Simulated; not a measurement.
Runs of the program on LaGe3Rh. The structure is tetragonal, space group I4mm (No. 107). The conventional cell has a = 4.432 Å, b = 4.432 Å, c = 10.101 Å, α = 90.00°, β = 90.00°, γ = 90.00°. Around La (site symmetry 4mm) lie 12 Ge at 3.23 to 3.46 Å and 5 Rh at 3.43 to 3.53 Å. Rh (site symmetry 4mm) is surrounded by 5 Ge at 2.41 to 2.45 Å. Ge (site symmetry 4mm) has 1 Rh at 2.41 Å and 4 Ge at 2.73 Å as nearest neighbours. Ge (site symmetry 2mm) has 2 Rh at 2.45 Å and 2 Ge at 2.73 Å as nearest neighbours. The cell is a database's computed one.

```csv
task,level,spin,cell,k mesh,points for each segment of the path,gap on the mesh (eV),pressure (GPa),relaxed volume (Å³/atom),largest force (eV/Å)
band structure,revPBE,off,as given,9 × 9 × 9,14,none,3.6,-,(b)
relaxation of cell and atoms,revPBE,off,relaxed,9 × 9 × 9,-,-,0.0,(a),-
band structure,RPBE,off,as given,9 × 9 × 9,14,none,4.3,-,(c)
band structure,PBEsol,"SOC, no magnetisation",as given,7 × 7 × 7,14,none,-2.5,-,0.06
band structure,BLYP,off,as given,9 × 9 × 9,14,none,8.2,-,0.15
relaxation of cell and atoms,RPBE,off,relaxed,9 × 9 × 9,-,none,0.0,20.68,-
```

Alike in all rows: potentials or basis built-in PAW; cutoff (eV) 420; smearing fermi-dirac 0.05 eV.

Q: Estimate the missing entries.

A: (a) 20.55; (b) 0.09; (c) 0.10.

Caveats: the PAW data sets come from PBE, with cores solved anew for the run's functional, which leaves a small shift of forces and pressure; spin-orbit coupling is left out, which moves the levels of the heavy elements (some runs); the plane-wave basis is chosen anew once the cell has moved, so the energies of steps on either side of that aren't comparable (some runs).

A k mesh can miss the band edges, and rows without SOC leave out spin-orbit coupling on Ge, La, Rh.

A gap of «none» marks a metal or a gap under the smearing width.

Wall time of the runs with 5 atoms in the input: RPBE band structure, 17 s; BLYP band structure, 17 s; revPBE band structure, 21 s; revPBE cell relaxation, 41 s; RPBE cell relaxation, 43 s; PBEsol band structure with spin-orbit coupling, 2.1 min. They ran on 2 threads of Intel Xeon 6975P-C (Granite Rapids). Launch command: `dft run input.yaml --threads 2 --pin off --max-ram 5632MiB --backend cpu --events-out ev --progress --plain --runs-dir out`. The times give a sense of scale, and aren't a controlled comparison. The hosts were shared, and the program was a development build.
